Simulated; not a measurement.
Si: O interstitial

Computed with DFT PBE, scalar-relativistic, plane waves, PAW. Run with 420 eV cutoff, 3×3×3 k-mesh, Gaussian smearing of 0.02 eV, collinear spin in charge +1, -1 alone.

Host crystal, relaxed:

```yaml
crystal:
  lattice:
    - [3.85128, 0.00000, 0.00000]
    - [-1.92564, 3.33531, 0.00000]
    - [0.00000, 0.00000, 6.36502]
  atoms:
    - { symbol: Si, position: [0.33333, 0.66667, 0.06293] }
    - { symbol: Si, position: [0.66667, 0.33333, 0.56293] }
    - { symbol: Si, position: [0.33333, 0.66667, 0.43707] }
    - { symbol: Si, position: [0.66667, 0.33333, 0.93707] }
```

Supercell of 12 atoms, rows in host cell vectors: 0 0 -1; 2 1 0; -1 -2 0. Atoms relax at the host's cell, keeping the symmetry that the supercell leaves at the site. The cell is small, so energies carry finite-size errors of tenths of an eV. The host's Kohn–Sham gap is 0.45 eV.

Defect: O interstitial at (0.000, 0.000, 0.250) of the host cell, charge 0.

(1) Give the relaxed supercell.

## Answers

(1)
```xyz
13
Lattice="0.0000 0.0000 -6.3650 5.7769 3.3353 0.0000 0.0000 -6.6706 0.0000" Properties=species:S:1:pos:R:3 pbc="T T T"
Si    1.8041   -1.0416   -5.9325
Si    0.0000   -4.5874   -5.9325
Si    3.9728    2.2937   -5.9325
Si    3.7794   -2.1821   -2.7530
Si    1.9975    1.1533   -2.7530
Si    5.7769    1.0288   -2.7530
Si    1.8041   -1.0416   -3.6150
Si    0.0000   -4.5874   -3.6150
Si    3.9728    2.2937   -3.6150
Si    3.7794   -2.1821   -0.4295
Si    1.9975    1.1533   -0.4295
Si    5.7769    1.0288   -0.4295
O     0.0000    0.0000   -4.7738
```
Around the defect: 6 Si at 2.38 Å. The run ended with a moment of 0.00 μB (no spin polarisation).

This form isn't the element's structure at ambient conditions.

Cost: 4 runs of about 3.1 core-minutes in all, on Arm Neoverse V1 (shared hosts).